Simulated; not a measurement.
# HfS2: squeezing one contact

One table from this session's results is given with a row withheld; the runs are named, their logs left out.

Program: an electronic-structure code. Level of theory: DFT LDA, with the methods named in each step. These are calculated values, not measurements.

**The system as given**

The structure is trigonal, space group P-3m1 (No. 164). The conventional cell has a = 3.640 Å, b = 3.640 Å, c = 6.056 Å, α = 90.00°, β = 90.00°, γ = 120.00°. Around Hf (site symmetry -3m) lie 6 S at 2.54 Å. Around S (site symmetry 3m) lie 3 Hf at 2.54 Å.

Coordinates:

```xyz
3
Lattice="3.6397 0.0000 0.0000 -1.8198 3.1520 0.0000 0.0000 0.0000 6.0556" Properties=species:S:1:pos:R:3 pbc="T T T"
Hf    0.0000    0.0000    0.0000
S     1.8198    1.0507    4.6262
S     0.0000    2.1014    1.4294
```

Atoms are numbered in the order of the input: Hf1, S2, S3.

The first run:

input.yaml

```yaml
crystal:
  lattice:
    - [3.63966418, 0.0, 0.0]
    - [-1.81983209, 3.1520416411, 0.0]
    - [0.0, 0.0, 6.05556247]
  atoms:
    - { symbol: Hf, position: [0.0, 0.0, 0.0] }
    - { symbol: S, position: [0.6666666667, 0.3333333333, 0.76395205] }
    - { symbol: S, position: [0.3333333333, 0.6666666667, 0.23604795] }
kpoints:
  mp_grid: { grid: [7, 7, 4] }
scf:
  occupations: { method: fermi_dirac, width: 0.03 }
hamiltonian:
  xc: lda
  pseudopotentials: { kind: paw }
output:
  forces: true
  stress: true
  eigenvalues: true
  efg: { contact_densities: true }
  populations: true
  write_density: true
  write_potential: true
  elf: true
  volumetric_format: npy
```

Launch:

```bash
dft run input.yaml --threads 1 --pin off --max-ram 3072MiB --backend cpu --events-out ev --progress --plain --runs-dir out
```

Steps of the session up to this table: Shortest bond scaled by 1, PAW; Shortest bond scaled by 1.1, PAW; Shortest bond scaled by 0.94, PAW; Shortest bond scaled by 0.82, PAW; Shortest bond scaled by 0.76, PAW; Shortest bond scaled by 0.76, PAW (level accurate).

One table of the session follows, with a row left open; its other results are not shown here.

```
              method  length (Å)  F from the given length (eV/cell)  force along the bond (eV/Å)  pressure (GPa)  gap on the k mesh (eV)  largest force (eV/Å)
                 PAW       1.931                              2.816                       14.860           16.56                    0.67                15.117
                 PAW       2.084                                  ?                            ?               ?                       ?                     ?
                 PAW       2.389                              0.064                        1.030           -2.18                    1.07                 1.245
                 PAW       2.541                              0.000                       -0.060           -3.90                    1.07                 0.215
                 PAW       2.796                              0.139                       -0.985           -4.83                    1.01                 1.527
PAW (level accurate)       1.931                                  –                       14.866           16.62                    0.66                15.120
```

Q: Estimate the row for PAW, 2.084 from the others.

**Answer.** F from the given length (eV/cell): 1.162; force along the bond (eV/Å): 7.488; pressure (GPa): 6.94; gap on the k mesh (eV): 0.85; largest force (eV/Å): 7.732.

Limits of these values: Warnings in the runs' records: gradients without spin orbit, written density without core change.

Run times: 6 timed runs behind this (inputs of 3 atoms) took 3.1 to 13 s of wall time each (median 6.8 s), on one thread of Intel Xeon 6975P-C (Granite Rapids). The hosts were shared, so the times are rough. The program was a development build.
